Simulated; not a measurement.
Runs of the program on BN. Symmetry: P6_3mc, No. 186, hexagonal system. The conventional cell has a = 2.554 Å, b = 2.554 Å, c = 4.227 Å, α = 90.00°, β = 90.00°, γ = 120.00°. N (site symmetry 3m) has 4 B at 1.57 to 1.58 Å as nearest neighbours. Around B (site symmetry 3m) lie 4 N at 1.57 to 1.58 Å. Measurements of this composition are mostly on another form, of space group No. 194.

```tsv
task	level	cutoff (eV)	gap on the mesh (eV)	pressure (GPa)	V0 of scaled cells (Å³/atom)	B0 (GPa)	largest force (eV/Å)
equation of state	r2SCAN	-	-	-	5.90	(a)	-
band structure	LDA	411	4.98	-13.6	-	-	(b)
band structure	PBEsol	409	4.98	-5.9	-	-	0.01
equation of state	PBEsol	-	-	-	5.88	386	-
equation of state	LDA	-	-	-	(c)	403	-
```

Alike in all rows: potentials or basis all-electron LAPW, scalar-relativistic; no spin polarisation; cell as given; k mesh 12 × 12 × 6; smearing fermi-dirac 0.05 eV; basis error allowed 0.002 eV/atom.

**Question.** Estimate the missing entries.

**Answer.** (a) 391; (b) 0.02; (c) 5.76.

Caveats: the cell was scaled at fixed shape and fractional positions, which overstates the stiffness of a crystal with free parameters, most of all of layers and chains (some runs).

Runs at the PBE level aren't shown here.

Wall times with 4 atoms in the input: LDA band structure, 14 s; PBEsol band structure, 14 s; PBEsol equation of state, 91 s; LDA equation of state, 91 s; r2SCAN equation of state, 97 s. They ran on 2 threads of Arm Neoverse V1. Each time covers all that its run computed. The hosts were shared, and the program was a development build.
